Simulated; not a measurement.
# ZnSiAs2: the cost of one run

Program: an electronic-structure code. Level of theory: DFT, plane waves, PAW, no spin polarisation. These are calculated values, not measurements.

## (1) The starting structure

The cell holds 8 atoms (As4Si2Zn2): a = 6.751 Å, b = 6.751 Å, c = 6.751 Å, α = 130.95°, β = 130.95°, γ = 71.90°.

As a file:

```
CELL_PARAMETERS angstrom
-2.80220 2.80220 5.46498
2.80220 -2.80220 5.46498
2.80220 2.80220 -5.46498
ATOMIC_POSITIONS crystal
Zn 0.00000 0.00000 0.00000
Zn 0.75000 0.25000 0.50000
Si 0.50000 0.50000 0.00000
Si 0.25000 0.75000 0.50000
As 0.87500 0.86214 0.48714
As 0.13786 0.62500 0.01286
As 0.61214 0.12500 0.98714
As 0.37500 0.38786 0.51286
```

## (2) Run 1: PBEsol

input.yaml reads:

```yaml
crystal:
  lattice:
    - [-2.8022015652, 2.8022015652, 5.4649847513]
    - [2.8022015652, -2.8022015652, 5.4649847513]
    - [2.8022015652, 2.8022015652, -5.4649847513]
  atoms:
    - { symbol: Zn, position: [0.0, 0.0, 0.0] }
    - { symbol: Zn, position: [0.75, 0.25, 0.5] }
    - { symbol: Si, position: [0.5, 0.5, 0.0] }
    - { symbol: Si, position: [0.25, 0.75, 0.5] }
    - { symbol: As, position: [0.875, 0.8621413946, 0.4871413946] }
    - { symbol: As, position: [0.1378586054, 0.625, 0.0128586054] }
    - { symbol: As, position: [0.6121413946, 0.125, 0.9871413946] }
    - { symbol: As, position: [0.375, 0.3878586054, 0.5128586054] }
kpoints:
  mp_grid: { grid: [4, 4, 4] }
hamiltonian:
  xc: pbesol
scf:
  occupations: { method: fermi_dirac, width: 0.112 }
md:
  ensemble: nvt_langevin
  temperature: 1300
  timestep: 1.0
  n_steps: 20
  initial_velocities: maxwell_boltzmann
  seed: 7918
```

The run is started by

```sh
$ dft run input.yaml --threads 4 --pin off --max-ram 4608MiB --backend cpu --events-out ev --progress --plain --runs-dir out
```

**Question.** How long does this run take on 4 threads of Arm Neoverse N1, shared host, and how much memory does it need?

About 3.5 min, with a peak of 0.84 GiB.
